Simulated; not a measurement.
# HfTe2 (P-3m1): further runs

The runs below take HfTe2 through relaxation of cell and atoms, with PBEsol.

Program: an electronic-structure code. These are calculated values, not measurements. Logs are shortened: lines on timing, memory, paths and dates and some standing lists are left out, and cuts for length are marked.

### 1 Starting point

It takes space group P-3m1 (No. 164, trigonal). The conventional cell has a = 3.992 Å, b = 3.992 Å, c = 7.032 Å, α = 90.00°, β = 90.00°, γ = 120.00°. Around Hf (site symmetry -3m) lie 6 Te at 2.89 Å. Around Te (site symmetry 3m) lie 3 Hf at 2.89 Å.

The cell is a database's computed one.

### 2 Relaxation of cell and atoms, PBEsol

The input, input.yaml:

```yaml
crystal:
  lattice:
    - [3.9924001523, 0.0, 0.0]
    - [-1.9962000762, 3.457519954, 0.0]
    - [0.0, 0.0, 7.03236271]
  atoms:
    - { symbol: Hf, position: [0.0, 0.0, 0.0] }
    - { symbol: Te, position: [0.6666666667, 0.3333333333, 0.75269935] }
    - { symbol: Te, position: [0.3333333333, 0.6666666667, 0.24730065] }
kpoints:
  mp_grid: { grid: [8, 8, 4] }
scf:
  occupations: { method: fermi_dirac, width: 0.05 }
hamiltonian:
  xc: pbesol
  pseudopotentials: { kind: all_electron, lapw: { basis_error: 0.002 } }
output:
  forces: true
  stress: true
relax:
  f_tol: 0.005
  max_steps: 60
  cell: {}
```

Potentials or basis: all-electron LAPW, scalar-relativistic.

Run with:

```sh
dft run input.yaml --threads 2 --pin off --max-ram 8192MiB --backend cpu --events-out ev --progress --plain --runs-dir out
```

What it wrote:

```text
Warning: RAYON_NUM_THREADS=2 ignored (pool sized by the plan → 2); use --threads N
The last accepted step is kept in <dir> (removed where the run ends without a failure and the disk answers)
LAPW: plane waves up to 8.028 Å⁻¹, error target 2.0e-3 eV per atom; small_component_spin mean_spin; Te in spheres of 1.365 Å, 24 of its electrons in bands, Dirac shells []; Hf in spheres of 1.436 Å, 36 of its electrons in bands, Dirac shells [] (how accurate: hamiltonian.pseudopotentials.lapw.basis_error, Limitations)
Engine: dft, x86_64-unknown-linux-gnu
Pseudopotentials: kind: all_electron
Pseudopotential: Hf, LAPW, valence charge 36, lapw/all_electron/scalar/gaussian/Hf, Koelling and Harmon's equation, gaussian nucleus
Pseudopotential: Te, LAPW, valence charge 24, lapw/all_electron/scalar/gaussian/Te, Koelling and Harmon's equation, gaussian nucleus
Functional definition: PBEsol
  exchange = pbesol_x
  correlation = pbesol_c
Crystal: 3 atoms, lattice volume = 97.073 Å³
Basis set: ecut = 245.55769862435537 eV, 857 PW (Γ), exchange–correlation at level 2
Bands: 51, of which v1, the nominal top of the filled ones, is band 42 counted from 1 (41 counted from 0)
Symmetry: 12 space group operations
Space group: P-3m1 (ITA 164), of the structure as read, at distance tolerance 4.6e-5 Å
k-points: 35 of 256
Non-local potential: Hf, projectors of the file, none
Non-local potential: Te, projectors of the file, none
Initial density: superposition of atomic densities (chi_scale 0.1, normalization cell, long waves kept (reshape's long-wave potential 0.21 eV rms))
Initial wavefunctions: plane waves of lowest kinetic energy (no species holds an atomic orbital)
Functional: x = pbesol(κ = 0.804, μ = 0.12345679012345678), c = pbesol(β = 0.046)
iter 1 solved again at ethr=9.77e-4 eV; its pass at ethr=1.00e-1 eV (dr2=8.21e-1 eV) is discarded
SCF iter   1: F=—  HF=-779741.481469 eV  |F-HF|=—  |Δ(HF+E_count)|=         —  Δρ=2.39e-2  dr2=8.22e-1  ethr=9.77e-4  ⟨swp⟩=2.1  Hψ=11245  notcnv=0
preconditioner: auto → LDOS  [metal: Δε(μ)=0.038 eV  Ē_g=12.335 eV  σ=0.050 eV  W_gap=0.19  n_scr=34 (ndim 8)  ℏωp=20.6 eV  f_vac=0.161  D(μ)=0.60/eV (n_scr^D=2)  β→1.0]
SCF iter   2: F=—  HF=-779741.454789 eV  |F-HF|=—  |Δ(HF+E_count)|=   2.67e-2  Δρ=1.32e-2  dr2=3.13e-1  ethr=9.77e-4  ⟨swp⟩=3.0  Hψ=5693  notcnv=0
iter 3 solved again at ethr=2.85e-5 eV; its pass at ethr=3.72e-4 eV (dr2=2.40e-2 eV) is discarded
SCF iter   3: F=—  HF=-779741.243083 eV  |F-HF|=—  |Δ(HF+E_count)|=   2.12e-1  Δρ=3.57e-3  dr2=2.39e-2  ethr=2.85e-5  ⟨swp⟩=2.0  Hψ=9122  notcnv=0
SCF iter   4: F=—  HF=-779741.193706 eV  |F-HF|=—  |Δ(HF+E_count)|=   4.94e-2  Δρ=1.72e-3  dr2=4.64e-3  ethr=2.85e-5  ⟨swp⟩=2.0  Hψ=5119  notcnv=0
SCF iter   5: F=—  HF=-779741.191810 eV  |F-HF|=—  |Δ(HF+E_count)|=         —  Δρ=3.90e-4  dr2=1.70e-4  ethr=5.53e-6  ⟨swp⟩=2.0  Hψ=5116  notcnv=0
the basis was enlarged: its passes take 162.4 KiB over the memory plan, 2 of 2 planned eigensolver slots
SCF iter   6: F=—  HF=-779741.191820 eV  |F-HF|=—  |Δ(HF+E_count)|=   1.02e-5  Δρ=7.54e-5  dr2=7.20e-6  ethr=2.02e-7  ⟨swp⟩=2.0  Hψ=5116  notcnv=0
SCF iter   7: F=—  HF=-779741.191821 eV  |F-HF|=—  |Δ(HF+E_count)|=   8.79e-7  Δρ=2.74e-5  dr2=1.63e-6  ethr=8.57e-9  ⟨swp⟩=2.8  Hψ=5166  notcnv=0
SCF iter   8: F=-779741.191821 eV  HF=-779741.191821 eV  |F-HF|=3.00e-8  |Δ(HF+E_count)|=   8.98e-8  Δρ=7.59e-6  dr2=7.40e-8  ethr=1.94e-9  ⟨swp⟩=2.1  Hψ=5119  notcnv=0
SCF 1 converged in 8 iterations: F = -779741.191821 eV  dr2 = 7.40e-8
relax step   1: F+E_penalty+E_count = -779741.19182141 eV  Δ(F+E_penalty+E_count) = +0.000e0 eV  max|allowed force component| = 7.891e-3 eV/Å  Δτ_max = 0.0000 Å  P = -1.986 GPa  Ω = 97.073 Å³  (8 SCF iters, accepted)
Crystal: 3 atoms, lattice volume = 85.703 Å³
Basis set: ecut = 266.82253156182315 eV, 857 PW (Γ), exchange–correlation at level 2
Initial density: handed on by an earlier stage of this run
Initial wavefunctions: those handed on with the density
iter 1 solved again at ethr=1.14e-4 eV; its pass at ethr=1.00e-1 eV (dr2=9.60e-2 eV) is discarded
SCF iter   1: F=—  HF=-779741.261202 eV  |F-HF|=—  |Δ(HF+E_count)|=         —  Δρ=7.68e-3  dr2=9.39e-2  ethr=1.14e-4  ⟨swp⟩=3.9  Hψ=9924  notcnv=0
preconditioner: auto → LDOS  [metal: Δε(μ)=0.029 eV  Ē_g=12.910 eV  σ=0.050 eV  W_gap=0.14  n_scr=34 (ndim 8)  ℏωp=22.0 eV  f_vac=0.093  D(μ)=1.35/eV (n_scr^D=2)  β→1.0]
iter 2 solved again at ethr=9.30e-6 eV; its pass at ethr=1.12e-4 eV (dr2=7.81e-3 eV) is discarded
SCF iter   2: F=—  HF=-779741.240463 eV  |F-HF|=—  |Δ(HF+E_count)|=   2.07e-2  Δρ=2.51e-3  dr2=7.82e-3  ethr=9.30e-6  ⟨swp⟩=2.0  Hψ=9044  notcnv=0
SCF iter   3: F=—  HF=-779741.237667 eV  |F-HF|=—  |Δ(HF+E_count)|=   2.80e-3  Δρ=8.87e-4  dr2=1.19e-3  ethr=9.30e-6  ⟨swp⟩=2.8  Hψ=5155  notcnv=0
SCF iter   4: F=—  HF=-779741.235231 eV  |F-HF|=—  |Δ(HF+E_count)|=   2.44e-3  Δρ=2.88e-4  dr2=9.58e-5  ethr=1.42e-6  ⟨swp⟩=2.1  Hψ=5084  notcnv=0
SCF iter   5: F=—  HF=-779741.235133 eV  |F-HF|=—  |Δ(HF+E_count)|=   9.80e-5  Δρ=1.16e-4  dr2=2.72e-5  ethr=1.14e-7  ⟨swp⟩=2.0  Hψ=5080  notcnv=0
SCF iter   6: F=—  HF=-779741.235131 eV  |F-HF|=—  |Δ(HF+E_count)|=   1.79e-6  Δρ=3.47e-5  dr2=7.54e-7  ethr=3.24e-8  ⟨swp⟩=2.0  Hψ=5080  notcnv=0
SCF iter   7: F=-779741.235131 eV  HF=-779741.235131 eV  |F-HF|=3.62e-8  |Δ(HF+E_count)|=   4.20e-7  Δρ=9.99e-6  dr2=5.13e-8  ethr=8.97e-10  ⟨swp⟩=2.0  Hψ=5081  notcnv=0
SCF 2 converged in 7 iterations: F = -779741.235131 eV  dr2 = 5.13e-8
relax step   2: F+E_penalty+E_count = -779741.23513143 eV  Δ(F+E_penalty+E_count) = -4.331e-2 eV  max|allowed force component| = 1.566e-1 eV/Å  Δτ_max = 0.1508 Å  P = +0.100 GPa  Ω = 85.703 Å³  (7 SCF iters, accepted)
Crystal: 3 atoms, lattice volume = 87.413 Å³
Basis set: ecut = 263.332434583269 eV, 857 PW (Γ), exchange–correlation at level 2
iter 1 solved again at ethr=7.55e-6 eV; its pass at ethr=1.00e-1 eV (dr2=6.34e-3 eV) is discarded
SCF iter   1: F=—  HF=-779741.256187 eV  |F-HF|=—  |Δ(HF+E_count)|=         —  Δρ=2.09e-3  dr2=5.26e-3  ethr=7.55e-6  ⟨swp⟩=4.0  Hψ=10260  notcnv=0
preconditioner: auto → LDOS  [metal: Δε(μ)=0.064 eV  Ē_g=12.840 eV  σ=0.050 eV  W_gap=0.28  n_scr=34 (ndim 8)  ℏωp=21.8 eV  f_vac=0.110  D(μ)=1.40/eV (n_scr^D=2)  β→1.0]
[... 31 lines left out ...]
SCF 5 converged in 5 iterations: F = -779741.263110 eV  dr2 = 4.76e-8
relax step   5: F+E_penalty+E_count = -779741.26311044 eV  Δ(F+E_penalty+E_count) = -3.061e-4 eV  max|allowed force component| = 2.415e-4 eV/Å  Δτ_max = 0.0117 Å  P = +0.025 GPa  Ω = 85.919 Å³  (5 SCF iters, accepted)
Crystal: 3 atoms, lattice volume = 86.042 Å³
Basis set: ecut = 266.1223668732975 eV, 857 PW (Γ), exchange–correlation at level 2
iter 1 solved again at ethr=2.76e-8 eV; its pass at ethr=1.00e-1 eV (dr2=2.32e-5 eV) is discarded
SCF iter   1: F=—  HF=-779741.263134 eV  |F-HF|=—  |Δ(HF+E_count)|=         —  Δρ=6.18e-5  dr2=4.60e-6  ethr=2.76e-8  ⟨swp⟩=5.0  Hψ=10431  notcnv=0
preconditioner: auto → LDOS  [metal: Δε(μ)=0.047 eV  Ē_g=12.851 eV  σ=0.050 eV  W_gap=0.23  n_scr=34 (ndim 8)  ℏωp=21.9 eV  f_vac=0.084  D(μ)=1.10/eV (n_scr^D=2)  β→1.0]
SCF iter   2: F=—  HF=-779741.263134 eV  |F-HF|=—  |Δ(HF+E_count)|=   1.52e-7  Δρ=2.88e-5  dr2=2.55e-6  ethr=5.48e-9  ⟨swp⟩=3.0  Hψ=5371  notcnv=0
iter 3 solved again at ethr=2.60e-10 eV; its pass at ethr=3.04e-9 eV (dr2=2.19e-7 eV) is discarded
SCF iter   3: F=—  HF=-779741.263133 eV  |F-HF|=—  |Δ(HF+E_count)|=   7.15e-7  Δρ=8.77e-6  dr2=2.16e-7  ethr=2.60e-10  ⟨swp⟩=2.0  Hψ=8829  notcnv=0
SCF iter   4: F=-779741.263133 eV  HF=-779741.263133 eV  |F-HF|=3.20e-8  |Δ(HF+E_count)|=   1.22e-7  Δρ=2.74e-6  dr2=1.20e-8  ethr=2.57e-10  ⟨swp⟩=2.0  Hψ=5084  notcnv=0
SCF 6 converged in 4 iterations: F = -779741.263133 eV  dr2 = 1.20e-8
relax step   6: F+E_penalty+E_count = -779741.26313294 eV  Δ(F+E_penalty+E_count) = -2.250e-5 eV  max|allowed force component| = 2.078e-3 eV/Å  Δτ_max = 0.0022 Å  P = -0.008 GPa  Ω = 86.042 Å³  (4 SCF iters, accepted)
Basis set: ecut = 266.1223668732975 eV, 845 PW (Γ), exchange–correlation at level 2
iter 1 solved again at ethr=1.95e-11 eV; its pass at ethr=1.00e-1 eV (dr2=1.64e-8 eV) is discarded
SCF iter   1: F=—  HF=-779741.263195 eV  |F-HF|=—  |Δ(HF+E_count)|=         —  Δρ=1.01e-5  dr2=1.57e-8  ethr=1.95e-11  ⟨swp⟩=5.5  Hψ=14984  notcnv=0  reapply=33
SCF iter   2: F=—  HF=-779741.263195 eV  |F-HF|=—  |Δ(HF+E_count)|=   5.35e-7  Δρ=2.01e-6  dr2=2.01e-8  ethr=1.86e-11  ⟨swp⟩=3.0  Hψ=5384  notcnv=0
iter 3 solved again at ethr=1.00e-12 eV; its pass at ethr=1.86e-11 eV (dr2=2.94e-10 eV) is discarded
SCF iter   3: F=-779741.263195 eV  HF=-779741.263195 eV  |F-HF|=2.56e-9  |Δ(HF+E_count)|=   4.99e-8  Δρ=4.34e-7  dr2=2.97e-10  ethr=4.39e-12 (applied; sched 1.00e-12)  ⟨swp⟩=2.0  Hψ=8733  notcnv=0
SCF 7 converged in 3 iterations: F = -779741.263195 eV  dr2 = 2.97e-10
relax step   7: F+E_penalty+E_count = -779741.26319538 eV  Δ(F+E_penalty+E_count) = -6.245e-5 eV  max|allowed force component| = 1.975e-3 eV/Å  Δτ_max = 0.0000 Å  P = -0.008 GPa  Ω = 86.042 Å³  stress off target by 3.24e-2 GPa  SCF on the basis re-selected at this cell (its energy is not comparable with the rows above)  (3 SCF iters)
basis re-selected at this cell: Δ(F+E_penalty+E_count) = -6.245e-5 eV, ΔP = +0.000 GPa vs the last step (what re-selecting the basis moved, after the strain that the cell walked since its last selection, with what the two solves' SCF thresholds leave and, on support functions, any second-order correction that the steps lacked; it is no measure of the basis error at this ecutwfc). This SCF's stress stands 3.24e-2 GPa from its target on what of the cell is left free (relax.cell.stress_tol is 5.00e-2 GPa) and its largest allowed force component is 1.98e-3 eV/Å (relax.f_tol is 5.00e-3 eV/Å): within both
SCF converged after 3 iterations
Free energy (F): -779741.263195 eV
Harris-Foulkes:  -779741.263195 eV  (|F-HF|=2.56e-9)
Internal energy: -779741.254525 eV  (E = F + TS)
E sigma→0 (E₀):  -779741.258860 eV
Entropy (-TS):   -0.008671 eV (-2.890 meV/atom)
Fermi energy:    13.585178 eV
--- Per-component energies (eV) ---
  E_band       = -4113.806706
  E_kinetic    = 846617.982083
  E_xc         = -17715.354771
  E_electrostatic = -1608643.881836  (all electrons and nuclei)
  E_smearing   = -0.008671  (= −TS)
  E_closure    = 0.000000  (closes the sum)
  E_atoms      = -779723.903876  (free atoms, spherical and without spin; not in F)
  Σ components = -779741.263195   (vs F -779741.263195, Δ=0.00e0)
  Basis errors (estimates in eV, not in F): energy 1.0e-3 per atom: plane waves 9.3e-4 (5.4e-4 summed), levels above the bands 8.9e-63, relativity 6.2e-8, radial functions 6.1e-5, core shells 6.9e-6; eigenvalues (radial functions only) 5.7e-7; not estimated: angular momenta, meshes, grids; target (lapw.basis_error) 2.0e-3; muffin-tin radii Te 1.311 Å, Hf 1.379 Å
--- Forces (eV/Å), atoms counted from 1 ---
  atom   1  Hf     0.00000000     0.00000000     0.00000000
  atom   2  Te     0.00000000     0.00000000     0.00197518
  atom   3  Te    -0.00000000    -0.00000000    -0.00197518
  max |Σ_I F_I| component: 5.78e-19 eV/Å
--- Stress (GPa, compression-positive) ---
        0.003978      -0.000000      -0.000000
       -0.000000       0.003978       0.000000
       -0.000000       0.000000      -0.032420
  P = ⅓ Tr σ = -0.0082 GPa (-0.082 kbar)
--- Relaxed structure (6 steps of the walk, 6 accepted, 1 SCFs on fresh bases) ---
  F+E_penalty+E_count = -779741.26319538 eV   max|allowed force component| = 1.975e-3 eV/Å   (the final SCF, on the basis selected at the relaxed cell)
  cell:  # Å, volume = 86.0416 Å³
    - [3.8825776604763615, 2.8073400335987838e-11, 6.670819381755098e-18]
    - [-1.941288830262493, 3.3624108861244455, -1.3341638763510185e-17]
    - [1.1750230356724644e-17, -2.0351995978145403e-17, 6.590788151383964]
  atoms:
    - { symbol: Hf, position: [9.834160449702184e-35, 1.7407075465391818e-34, 4.1112865085633195e-20] }
    - { symbol: Te, position: [0.6666666666666665, 0.3333333333333333, 0.730371074233686] }
    - { symbol: Te, position: [0.33333333333333326, 0.6666666666666666, 0.26962892576631414] }
```

Wall time 2.3 min (2 threads of Intel Xeon at 2.50GHz (Skylake/Cascade Lake), shared host); peak memory 0.55 GiB.

Results:

* Free energy: -779741.2632 eV
* Relaxed volume: 28.68 Å³/atom
* Relaxed cell: a = 3.883 Å, b = 3.883 Å, c = 6.591 Å, α = 90.00°, β = 90.00°, γ = 120.00°
* Space group after relaxing (to 0.05 Å): P-3m1 (No. 164)
* Energy gained by relaxing: 23.8 meV/atom
* Ionic steps: 7
* Pressure after relaxing: 0.0 GPa

Step by step:
```
step  energy change (eV)  largest force (eV/Å)  volume (Å³)
   1              0.0000                0.0079        97.07
   2             -0.0433                0.1566        85.70
   3             -0.0629                0.1061        87.41
   4             -0.0710                0.0242        86.55
   5             -0.0713                0.0002        85.92
   6             -0.0713                0.0021        86.04
   7             -0.0714                0.0020        86.04
```

Final structure:
```cif
data_structure
_symmetry_space_group_name_H-M 'P 1'
_symmetry_Int_Tables_number 1
_cell_length_a 3.8826
_cell_length_b 3.8826
_cell_length_c 6.5908
_cell_angle_alpha 90.000
_cell_angle_beta 90.000
_cell_angle_gamma 120.000
_cell_volume 86.04
loop_
_atom_site_label
_atom_site_type_symbol
_atom_site_fract_x
_atom_site_fract_y
_atom_site_fract_z
_atom_site_occupancy
Hf1 Hf 0.00000 0.00000 0.00000 1
Te1 Te 0.66667 0.33333 0.73037 1
Te2 Te 0.33333 0.66667 0.26963 1
```

Caveat: this functional lacks dispersion, which binds the layers, so the pressure and a relaxed spacing across them are unreliable.

[end of part 1 of 2]
